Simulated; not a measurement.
Structure: a 10-atom cell of Ba2ZnWO6 started from a crystallographic database, at its r2SCAN minimum. The symmetry is Fm-3m (No. 225, cubic); a = 8.126 Å in the conventional setting, 13.42 Å³ an atom. Ba has 12 O at 2.87 Å; Zn has 6 O at 2.14 Å; W has 6 O at 1.93 Å; O has 1 W at 1.93 Å and 1 Zn at 2.14 Å and 4 Ba at 2.87 Å.

```
Ba Zn W O
1.0
     0.00000    4.06321    4.06321
     4.06321    0.00000    4.06321
     4.06321    4.06321    0.00000
Ba Zn W O
2 1 1 6
Direct
  0.25000 0.25000 0.25000
  0.75000 0.75000 0.75000
  0.50000 0.50000 0.50000
  0.00000 0.00000 0.00000
  0.76276 0.23724 0.23724
  0.23724 0.76276 0.23724
  0.23724 0.76276 0.76276
  0.76276 0.23724 0.76276
  0.23724 0.23724 0.76276
  0.76276 0.76276 0.23724
```

The questions ask for values computed with a PAW code on this geometry. Calculated for a static, non-magnetic cell.

Given (6×6×6 mesh): With PBE the valence top lies at K–Γ (0.40 of the way from K) and the conduction bottom at X, 3.09 eV higher; the smallest vertical gap, at X, is 3.20 eV.

Task: Estimate the gap with r2SCAN on 6×6×6.

Result: With r2SCAN the valence top lies at K–Γ (0.40 of the way from K) and the conduction bottom at X, 3.43 eV higher; the smallest vertical gap, at X, is 3.54 eV. The gap differs by +0.34 eV from PBE's.

Task: How does the gap change from PBE to HSE06 (4×4×4)?

Result: With HSE06 the valence top lies at Γ and the conduction bottom at X, 4.51 eV higher; the smallest vertical gap, at X, is 4.56 eV. The gap differs by +1.42 eV from PBE's.

Task: Estimate the gap with PBE0 on 4×4×4.

Result: With PBE0 the valence top lies at Γ and the conduction bottom at X, 5.27 eV higher; the smallest vertical gap, at X, is 5.33 eV. The gap differs by +2.18 eV from PBE's.

Task: How strongly does the crystal screen a field with clamped ions (r2SCAN)?

Result: ε∞: 4.57 in all directions. Born charges, averaged over directions: Ba +2.80, Zn +3.20, W +7.06, O -2.65 e. The program notes that the ground state's band table doesn't vouch for all the bands that the response reads.

Task: What do these levels agree on?

Result: r2SCAN covers 24 % of the step from PBE to HSE06. All these functionals give a gap of the same kind, indirect.

Where an edge lies off the special points, it is a point of the mesh or the k point where a search put PBE's edge or least direct gap, reused for the other functionals, whose own edges may lie a little apart; PBE's own value is read along its path and can be a few hundredths of an eV high.

The meshes of the hybrids are coarse, so their gaps aren't converged to the digits shown.

Run times: 8 timed runs behind this (inputs of 10 atoms) took 5.7 to 65 s of wall time each (median 20 s), on 2 threads of AMD EPYC 7R13 (Zen 3), plus one NVIDIA H100 GPU for 4 of the runs. Among them: PBE band structure, 5.7 s on 2 threads; r2SCAN single point, 6.9 s on 2 threads; PBE relaxation, 18 s on 2 threads; r2SCAN relaxation, 22 s on 2 threads; PBE0 single point, 55 s on one NVIDIA H100 GPU, with 2 threads; HSE06 single point, 65 s on one NVIDIA H100 GPU, with 2 threads. This isn't a like-for-like benchmark. The hosts were shared with other jobs. The program was a development build.
